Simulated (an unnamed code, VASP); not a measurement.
**One calculation of AlAu, two programs**

```xyz
2
Lattice="3.2664 0.0000 0.0000 0.0000 3.2664 0.0000 0.0000 0.0000 3.2664" Properties=species:S:1:pos:R:3 pbc="T T T"
Au    1.6332    1.6332    1.6332
Al    0.0000    0.0000    0.0000
```

Change from the starting cell: volume scaled by 1.04.

Alike in both runs: task single point; functional PBEsol; k mesh 8 × 8 × 8; occupations fermi-dirac, width 0.05 eV; no spin polarisation.

|  | VASP | unnamed code |
| --- | --- | --- |
| version | VASP 6.6.1 | unnamed code |
| potentials or method | VASP PAW PBE potentials, release 64 (Au, Al), cutoff 520 eV | all-electron LAPW, scalar-relativistic |

The unnamed code gave:

- gap on the k mesh at the Fermi level (eV): none
- pressure (GPa): -8.5

**Question.** What did VASP give for the same quantities?

**Answer.** gap on the k mesh at the Fermi level (eV): none; pressure (GPa): -8.6.

A gap of «none» marks a metal or a gap that the smearing closes. The unnamed code ran all-electron here, so the differences hold the error of VASP's frozen core and of both bases.

Caveats: the PAW data sets were made with another functional, which shifts forces and pressure a little (VASP). The runs have no spin-orbit coupling, so splittings on Au are missing.

Run times:

|  | VASP | unnamed code |
| --- | --- | --- |
| wall time | not given | 11 s |
| run on | 1 core | 1 thread |
| processor | AMD EPYC 7R13 (Zen 3) | Arm Neoverse V1 |
| launch command | `mpirun -np 1 vasp_std > vasp.out` | `dft run input.yaml --threads 1 --pin off --max-ram 3072MiB --backend cpu --events-out ev --progress --plain --runs-dir out` |

Each run was timed once on a shared host, so it is rough. A time includes anything else that the run computed. The unnamed code was a development build. These times show the scale of the cost.
